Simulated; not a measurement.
## BN: from supercell energies to defect levels (H interstitial)

Computed with DFT PBE, scalar-relativistic, plane waves, PAW. Run with 420 eV cutoff, 2×2×2 k-mesh, Gaussian smearing of 0.01 eV, collinear spin in charge 0 alone.

Host crystal, relaxed:

```xyz
4
Lattice="2.5122 0.0000 0.0000 -1.2561 2.1756 0.0000 0.0000 0.0000 8.3432" Properties=species:S:1:pos:R:3 pbc="T T T"
B     0.0000    1.4504    2.0858
B     1.2561    0.7252    6.2574
N     0.0000    1.4504    6.2574
N     1.2561    0.7252    2.0858
```

The H interstitial was set at (0.000, 0.000, 0.000) of the host cell, in a supercell of 48 sites (547 Å³), relaxed at fixed cell in each charge q. The host's Kohn–Sham gap is 4.40 eV and its static dielectric constant 4.4 (mean). For each charge: the supercell's free energy over the neutral one with q electrons exchanged at the valence band top, F(q) − F(0) + qE_v; the image-charge term; and the term that aligns the potential far from the defect with the host's.

```json
{"q": "+1", "F(q) − F(0) + qE_v (eV)": "0.006", "image charge (eV)": "0.571", "alignment (eV)": "-0.029"}
{"q": "0", "F(q) − F(0) + qE_v (eV)": "0.000", "image charge (eV)": "0.000", "alignment (eV)": "0.000"}
{"q": "-1", "F(q) − F(0) + qE_v (eV)": "2.697", "image charge (eV)": "0.571", "alignment (eV)": "-0.052"}
```

Add the terms and find the levels between neighbouring charges, ε(q/q′) = [A(q′) − A(q)]/(q − q′), with and without the two corrections.

A(q): 0.547 eV for +1, 0.000 eV for 0, 3.216 eV for -1.
| level | corrected (eV over E_v) | uncorrected (eV) |
| --- | --- | --- |
| (+1/0) | -0.55 | -0.01 |
| (0/-1) | 3.22 | 2.70 |

As a check, a point charge in a simple cubic cell of this volume has q²αe²/(2εL) = 0.573 q² eV (e² = 14.40 eV Å, α = 2.837, L = 8.18 Å); the shape of the real cell and the anisotropy of ε can change it somewhat. The term grows as q², so it pushes donor levels down and acceptor levels up. The program doubts the alignment for q = +1, -1, so levels beside it are uncertain by about that term.

Which of these charges is lowest with the Fermi level at the valence band top, at mid-gap and at the conduction band bottom?

The line A(q) + qE_F that lies lowest gives the charge: 0 at E_F = 0.00 eV, 0 at E_F = 2.20 eV, -1 at E_F = 4.40 eV. (+1/0) falls outside this Kohn–Sham gap, so the change of charge isn't reached within it; the real gap is usually wider and may hold a localised level, while a level that comes from a carrier in the host's bands only marks the band edge and moves with it. Charges beyond those computed could lie lower near the band edges.

The neutral defect forms at 2.45 eV with atoms taken from and returned to the elements. What are the formation energies at those three Fermi levels, and what share of sites would hold the defect at 1200 K with E_F at mid-gap, if the host still stood at that temperature?

E_f = E_f(0) + A(q) + qE_F = 2.45, 2.45, 1.26 eV. In the dilute limit the share is exp(−E_f/k_BT) = exp(−2.445/0.1034) = 5.4×10⁻¹¹, leaving out degeneracy and vibrational entropy. This is the H-rich limit; a poorer supply of H, or a competing compound of it, raises E_f. The small cell and the narrow Kohn–Sham gap leave errors of tenths of an eV or more, which change the share by orders of magnitude.

Run times: 7 of the runs behind this (inputs of 2 to 49 atoms) took 0.82 to 40 s of wall time each (median 4.1 s), on 1 to 8 threads of Intel Xeon 6975P-C (Granite Rapids), where recorded. Among them: PBE single point (48 atoms), 2.5 s on 4 threads; PBE relaxation (3 runs, 49 atoms), 29 to 40 s each on 4 threads. Launch command of the longest: `dft run input.yaml --threads 4 --pin off --max-ram 6144MiB --backend cpu --events-out ev --progress --plain --runs-dir out`. This isn't a like-for-like benchmark. Some machines were shared with other jobs. The program was a development build.
